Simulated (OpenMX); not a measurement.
GaP: single point with PBE+D4

The system is GaP.

```xyz
4
Lattice="3.8417 0.0000 0.0000 -1.9209 3.3270 0.0000 0.0000 0.0000 6.3329" Properties=species:S:1:pos:R:3 pbc="T T T"
Ga    0.0000    2.2180    0.0003
Ga    1.9209    1.1090    3.1668
P     0.0000    2.2180    2.3682
P     1.9209    1.1090    5.5346
```

Measurements of this composition are mostly on another form, of space group No. 216.

* Program: OpenMX 3.8.5
* Task: single point
* Functional: PBE
* Dispersion: D4
* Potentials or basis: OpenMX 2013 PBE set, Ga7.0-s3p2d2, P7.0-s2p2d1f1, grid cutoff 500 Ry
* k mesh: 7 × 7 × 3
* Occupations: fermi-dirac, width 0.05 eV
* Spin: no spin polarisation
* Mixing scheme: rmm-diisk
* SCF threshold: 1e-08 Ha
* Solver: band
* Max SCF cycles: 100

The pressure is 0.9 GPa, the largest force is 0.012 eV/Å and the band gap on the k mesh is 1.41 eV, direct. The dispersion energy per atom is -0.412 eV.

Forces in eV/Å, atoms in the order of the input:
```
Ga  -0.007  0.002  0.009
Ga   0.007 -0.002  0.009
P   -0.006  0.002 -0.006
P    0.006 -0.002 -0.006
```

Levels at points of the mesh, in eV from the valence-band top:
```
           k point  band 14  band 15  band 16  band 17  band 18  band 19  band 20  band 21  band 22  band 23
(0.00, 0.00, 0.00)    -1.26    -1.26    -0.17     0.00     0.00     1.41     1.99     3.66     3.66     4.05
```

Run time: 2.3 min on 1 thread of Arm Neoverse V2, on a shared host, peak memory 1.3 GiB.

Caveat: an odd mesh through Γ misses points on the zone boundary, where band edges often lie; the basis of atomic orbitals isn't converged, which shifts pressures, moduli and gaps.
